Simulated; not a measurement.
## Computed properties of BiPt

```
CELL_PARAMETERS angstrom
4.31500 0.00000 0.00000
-2.15750 3.73690 0.00000
0.00000 0.00000 5.49000
ATOMIC_POSITIONS crystal
Bi 0.33333 0.66667 0.25000
Bi 0.66667 0.33333 0.75000
Pt 0.00000 0.00000 0.00000
Pt 0.00000 0.00000 0.50000
```

Atoms are numbered in the order listed.

The geometry is COD entry 9008911, unchecked; take it as a test cell.

Spin–orbit coupling is left out, though it moves levels of the heavy atoms by tenths of an eV or more.

Levels of theory: DFT, PBE, all-electron LAPW, scalar-relativistic; DFT, PBE, PAW with the program's default frozen-core files, scalar-relativistic.

For LAPW: a Γ-centred 9×9×6 k mesh, Fermi–Dirac smearing of 0.05 eV, basis error target 0.5 meV/atom, no spin polarisation. PAW takes a cutoff of 420 eV at this cell. The runs share mesh, smearing and spin set-up. Values come from LAPW unless marked.

```yaml
Band_gap: "none: bands cross the Fermi level, a metal"
Volume_per_atom: 22.13 Å³
```

(1) Bader charges (from the PAW run): what does the calculation give?

(2) Density of states at the Fermi level (0.2 eV bin): what does the calculation give?

(3) Give the computed value. Stress xx, yy, zz (compression positive).

(4) Give the computed value. Pressure at this cell.

(5) Give the computed value. Löwdin charges (with 0.29 e of the cell spilling out of the atomic basis, so their sizes and signs hang on that basis).

Answers

(1) Bi1 +0.71, Pt3 -0.71 e.

(2) 2.24 states/eV per cell.

(3) 8.40, 8.40, 8.01 GPa.

(4) 8.27 GPa.

(5) Bi1 0.04, Pt3 0.10 e.

Run times: of two timed runs behind this (inputs of 4 atoms), the shorter needed 44 s of wall time and the longer 4.9 min, on one thread (processor not recorded). Launch command: `dft run input.yaml --threads 1 --pin off --max-ram 3072MiB --backend cpu --events-out ev --progress --plain --runs-dir out`. The program was a development build.
